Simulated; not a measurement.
## Formation energy of LaIrSi3

The computed numbers are results of PBE with spin–orbit coupling (two-component spinors) in a plane-wave PAW code at 420 eV, 10×10×10 k-mesh, Gaussian smearing of 0.05 eV; PAW files: the program's generated set soft_2.

The chain of runs began from a cell as deposited in COD, expanded in volume.

Symmetry: I4mm, No. 107, tetragonal system. Conventional cell: a = 4.299 Å, b = 4.299 Å, c = 9.885 Å, α = 90.00°, β = 90.00°, γ = 90.00°. Around La (site symmetry 4mm) lie 12 Si at 3.16 to 3.38 Å and 5 Ir at 3.41 Å. Around Si (site symmetry 2mm) lie 2 Ir at 2.40 Å and 2 Si at 2.61 Å. Around Si (site symmetry 4mm) lie 1 Ir at 2.39 Å and 4 Si at 2.61 Å. Ir (site symmetry 4mm) has 5 Si at 2.39 to 2.40 Å as nearest neighbours. (Shells end 15 % past the nearest neighbour.)

The elements were computed in their standard states with the same datasets, cutoff and functional. Absolute energies hang on the potentials; compare differences alone.

Energy of the relaxed cell (5 atoms, smearing extrapolated to zero): -20134.262 eV. Elements, in eV/atom: La -6255.409, Si -635.812, Ir -11967.176.

Task: What is the formation energy?

Result: [-20134.262 − (1 × -6255.409 + 3 × -635.812 + 1 × -11967.176)] / 5 = -0.85 eV/atom, or -82 kJ per mole of atoms.

The value is for 0 K, without zero-point energy. A negative value shows stability against the elements alone, not against other compounds or structures.

Cost: a run of the calculation behind this (5 atoms in its input, 2 SCF iterations) took 4.3 min of wall time on 4 threads of Arm Neoverse V1, with a peak memory of 2.5 GiB. Command: `dft run input.yaml --threads 4 --pin off --max-ram 8192MiB --backend cpu --events-out ev --progress --plain --runs-dir out`. The host was shared with other jobs. The program was a development build.
